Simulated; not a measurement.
**Bands of CdAu**

```
Cd Au
1.0
     3.34000    0.00000    0.00000
     0.00000    3.34000    0.00000
     0.00000    0.00000    3.34000
Cd Au
1 1
Direct
  0.50000 0.50000 0.50000
  0.00000 0.00000 0.00000
```

Atom numbers follow the list: Cd1, Au2.

The cell is a measured one (Crystallography Open Database entry 9008803); the temperature and pressure of the measurement aren't taken into account, and nothing was relaxed. It was measured hot, at 673 K.

No spin–orbit coupling, which matters for the heavy atoms here.

These are results of DFT, r2SCAN, all-electron LAPW, scalar-relativistic, not measurements.

Settings: a Γ-centred 10×10×10 k mesh, Fermi–Dirac smearing of 0.03 eV, basis error target 0.5 meV/atom, no spin polarisation.

Points in fractions of the reciprocal vectors of this cell: Γ (0, 0, 0), X (0, 0.5, 0), M (0.5, 0.5, 0), R (0.5, 0.5, 0.5). The path runs Γ–X–M–Γ–R–X–R–M. Energies are in eV from the Fermi level; (×n) counts levels within 4 meV of each other, which need not be degenerate by symmetry.

Metal or insulator at this level of theory?

No gap opens: metallic or semimetallic.

Tabulate bands 29 to 34, counted from the lowest band of the run, along the path.


```
k (1/Å)  point  band 29  band 30  band 31  band 32  band 33  band 34
   0.00      Γ    -3.96    -3.96    -3.96     5.02     5.02     5.02
   0.19           -4.07    -4.07    -3.98     3.74     5.34     5.34
   0.38           -4.33    -4.33    -4.04     1.58     6.24     6.24
   0.56           -4.62    -4.62    -4.10    -0.50     7.59     7.59
   0.75           -4.84    -4.84    -4.16    -2.17     9.25     9.25
   0.94      X    -4.92    -4.91    -4.18    -2.88    10.81    10.81
   1.13           -4.84    -4.25    -4.18    -2.85     8.52     9.04
   1.32           -4.64    -4.17    -3.50    -2.76     6.00     6.74
   1.50           -4.41    -4.17    -2.72    -2.59     3.60     4.73
   1.69           -4.16    -3.92    -2.18    -1.98     1.49     3.20
   1.88      M    -4.16    -3.56    -1.62    -1.62     0.30     2.56
   2.15           -4.15    -4.03    -3.46    -0.78     1.32     4.16
   2.41           -4.65    -4.52    -4.11     0.83     1.80     7.83
   2.68           -4.69    -4.49    -4.05     2.51     2.64     7.23
   2.95           -4.18    -4.17    -3.99     3.82     4.27     5.64
   3.21      Γ    -3.96    -3.96    -3.96     5.02     5.02     5.02
   3.54           -4.33    -4.10    -4.10     3.87     4.57     4.57
   3.86           -4.61    -4.45    -4.45     2.87     3.72     3.72
   4.19           -4.33    -4.33    -3.31     2.42     3.18     3.18
   4.51           -3.77    -3.77    -0.32     2.34     3.38     3.38
   4.84      R    -3.52    -3.52     1.89     2.54     3.99     3.99
   5.11           -3.76    -3.61     0.57     1.73     3.37     3.78
   5.37           -4.32    -3.91    -1.32    -0.39     4.43     4.56
   5.64           -4.95    -4.18    -2.43    -2.29     5.85     6.47
   5.90           -4.98    -4.18    -3.82    -2.81     8.07     8.87
   6.17      X    -4.92    -4.91    -4.18    -2.88    10.81    10.81
   7.50      R    -3.52    -3.52     1.89     2.54     3.99     3.99
   7.69           -3.68    -3.52     1.36     2.51     2.91     2.91
   7.88           -4.09    -3.53     0.77     1.40     1.40     2.49
   8.07           -4.54    -3.54     0.01     0.01     0.46     2.51
   8.25           -4.49    -3.55    -1.11    -1.11     0.33     2.55
   8.44      M    -4.16    -3.56    -1.62    -1.62     0.30     2.56
```

Timing: the run behind this (2 atoms in its input) took 27 s of wall time on one thread of Arm Neoverse V2, with a peak memory of 0.52 GiB. The command was `dft run input.yaml --threads 1 --pin off --max-ram 2048MiB --backend cpu --events-out ev --progress --plain --runs-dir out`. The host was shared, so the time is rough. The program was a development build.
